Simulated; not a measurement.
## What strain does to RbLaS2 (R-3m)

RbLaS2 (from a published structure), relaxed with r2SCAN in a plane-wave code. The symmetry is R-3m (No. 166, trigonal); a = 4.316 Å, c = 22.980 Å in the conventional setting, 30.89 Å³ an atom. Rb has 6 S at 3.39 Å; La has 6 S at 2.92 Å; S has 3 La at 2.92 Å and 3 Rb at 3.39 Å.

The axes x, y and z are those of this cell:
```yaml
crystal:
  lattice:
    - [2.15787, 1.24585, 7.65985]
    - [-2.15787, 1.24585, 7.65985]
    - [0.00000, -2.49170, 7.65985]
  atoms:
    - { symbol: Rb, position: [0.00000, 0.00000, 0.00000] }
    - { symbol: La, position: [0.50000, 0.50000, 0.50000] }
    - { symbol: S, position: [0.23306, 0.23306, 0.23306] }
    - { symbol: S, position: [0.76694, 0.76694, 0.76694] }
```

Unstrained: The PBE gap is indirect, 2.654 eV (Γ to F), below the direct gap of 2.859 eV at F. r2SCAN gives an indirect gap of 2.999 eV, from Γ to F; the least direct gap is 3.214 eV at F. With HSE06 the valence top lies at Γ and the conduction bottom at F, 3.498 eV higher; the smallest vertical gap, at F, is 3.774 eV. Meshes: PBE 8×8×8, r2SCAN 8×8×8, HSE06 6×6×6. Strains are changes of length per length. After each strain the atoms were relaxed again with r2SCAN in this cell and within any symmetry left, so distortions that break it or need a larger cell weren't tested; points keep the names that they have in the unstrained zone. Spin-unpolarised calculation; the starting structure is a published one, and the numbers are computed.

Changes of the least gap in eV (an overlap counts as a negative gap):
```json
{"strain": "biaxial +4.46 % in x and y, z held", "volume change (%)": "+9.1", "space group": "R-3m", "PBE": "+0.144", "r2SCAN": "+0.137", "HSE06": "+0.147", "energy rise, r2SCAN (meV/atom)": "36.7"}
{"strain": "isotropic +1.88 % on every length", "volume change (%)": "+5.7", "space group": "R-3m", "PBE": "+0.077", "r2SCAN": "+0.078", "HSE06": "+0.077", "energy rise, r2SCAN (meV/atom)": "11.5"}
{"strain": "isotropic +4.74 % on every length", "volume change (%)": "+14.9", "space group": "R-3m", "PBE": "+0.157", "r2SCAN": "+0.159", "HSE06": "+0.153", "energy rise, r2SCAN (meV/atom)": "66.6"}
{"strain": "uniaxial +0.38 % along x", "volume change (%)": "+0.4", "space group": "C2/m", "PBE": "+0.002", "r2SCAN": "+0.002", "HSE06": "+0.002", "energy rise, r2SCAN (meV/atom)": "0.1"}
```

Biaxial +4.46 % in x and y, z held. HSE06: the gap goes from 3.498 to 3.644 eV (+0.147 eV); with r2SCAN the top three valence levels at Γ, grouped 2+1 from the top over 181 meV, become 2+1 over 63 meV. Stress change with r2SCAN, compression positive: xx -3.98, yy -3.98, zz -1.54 GPa.

Isotropic +1.88 % on every length. HSE06: the gap goes from 3.498 to 3.575 eV (+0.077 eV); with r2SCAN the top three valence levels at Γ, grouped 2+1 from the top over 181 meV, become 2+1 over 170 meV. Stress change with r2SCAN, compression positive: xx -2.14, yy -2.14, zz -1.72 GPa. For HSE06, dE_g/d ln V = 1.4 eV over this step.

Isotropic +4.74 % on every length. HSE06: the gap goes from 3.498 to 3.651 eV (+0.153 eV); with r2SCAN the top three valence levels at Γ, grouped 2+1 from the top over 181 meV, become 2+1 over 151 meV. Stress change with r2SCAN, compression positive: xx -4.49, yy -4.49, zz -3.40 GPa. For HSE06, dE_g/d ln V = 1.1 eV over this step.

Uniaxial +0.38 % along x, other directions held. HSE06: the gap goes from 3.498 to 3.500 eV (+0.002 eV); with r2SCAN the top three valence levels at Γ, grouped 2+1 from the top over 181 meV, become 1+1+1 over 180 meV. Stress change with r2SCAN, compression positive: xx -0.31, yy -0.10, zz -0.09, yz -0.03 GPa.

The runs are scalar-relativistic, without spin-orbit coupling.

The splittings at Γ are without spin-orbit coupling, which regroups them where it is of like size.

Wall time of the runs with 4 atoms in the input: PBE single point (5 runs), 3.1 to 6.5 s each; r2SCAN single point (5 runs), 7.4 to 16 s each; HSE06 single point (5 runs), 4.1 to 5.3 min each. They ran on 4 threads of Arm Neoverse V1. Launch command: `dft run input.yaml --threads 4 --pin off --max-ram 4608MiB --backend cpu --events-out ev --progress --plain --runs-dir out`. The times give a sense of scale, and aren't a controlled comparison. The hosts were shared, and the program was a development build.
